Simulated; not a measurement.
Crystal: ZrPbO3.

```
Pb Zr O
1.0
     4.13400    0.00000    0.00000
     0.00000    2.94500    2.94850
     0.00000   -2.94500    2.94850
Pb Zr O
1 1 3
Direct
  0.00000 0.00000 0.00000
  0.50000 0.53100 0.53100
  0.00000 0.52000 0.52000
  0.50000 0.03800 0.51800
  0.50000 0.51800 0.03800
```

* Program: an electronic-structure code
* Task: relaxation of cell and atoms
* Functional: r2SCAN
* Potentials or basis: built-in PAW
* Cutoff: 500 eV (not typed: the program's choice for these potentials)
* k mesh: 7 × 7 × 7
* Occupations: fermi-dirac, width 0.05 eV
* Spin: no spin polarisation

At the start: volume 14.36 Å³/atom.

How do energy, volume and symmetry change on relaxing?

It ends after 12 steps and the volume is 14.68 Å³/atom (+2.2 %); space group Amm2 (No. 38, to 0.05 Å).

Step by step:
| step | energy change (eV) | largest force (eV/Å) | volume (Å³) |
| --- | --- | --- | --- |
| 1 | 0.0000 | 1.0037 | 71.79 |
| 2 | -0.0095 | 0.7299 | 72.29 |
| 3 | -0.0998 | 0.3525 | 72.05 |
| 4 | -0.1881 | 0.7939 | 71.93 |
| 5 | -0.1994 | 1.4922 | 72.32 |
| 6 | -0.2727 | 0.8692 | 73.20 |
| 7 | -0.3369 | 0.2367 | 73.01 |
| 8 | -0.3403 | 0.0470 | 73.59 |
| 9 | -0.3410 | 0.0282 | 73.48 |
| 10 | -0.3413 | 0.0035 | 73.40 |
| 11 | -0.3413 | 0.0008 | 73.38 |
| 12 | -0.3421 | 0.0008 | 73.38 |

Final structure:
```xyz
5
Lattice="4.1339 0.0000 0.0000 0.0000 2.9471 3.0117 0.0000 -2.9471 3.0117" Properties=species:S:1:pos:R:3 pbc="T T T"
Pb    0.0000    0.0000   -0.3128
Zr    2.0669    0.0000    3.0552
O     0.0000    0.0000    3.3675
O     2.0669   -1.5665    1.7848
O     2.0669    1.5665    1.7848
```

Caveat: the plane-wave basis is chosen anew once the cell has moved, so the energies of steps on either side of that aren't comparable; the PAW data sets come from PBE, with cores solved anew for the run's functional, which leaves a small shift of forces and pressure.

Run time: a run of the r2SCAN cell relaxation behind this (5 atoms in its input) took 3.1 min (wall time) on one thread of Intel Xeon at 2.3 GHz, with a peak memory of 0.57 GiB. Launch command: `dft run input.yaml --threads 1 --pin off --max-ram 3584MiB --backend cpu --events-out ev --progress --plain --runs-dir out`. The host was shared, so the time is rough. The program was a development build.
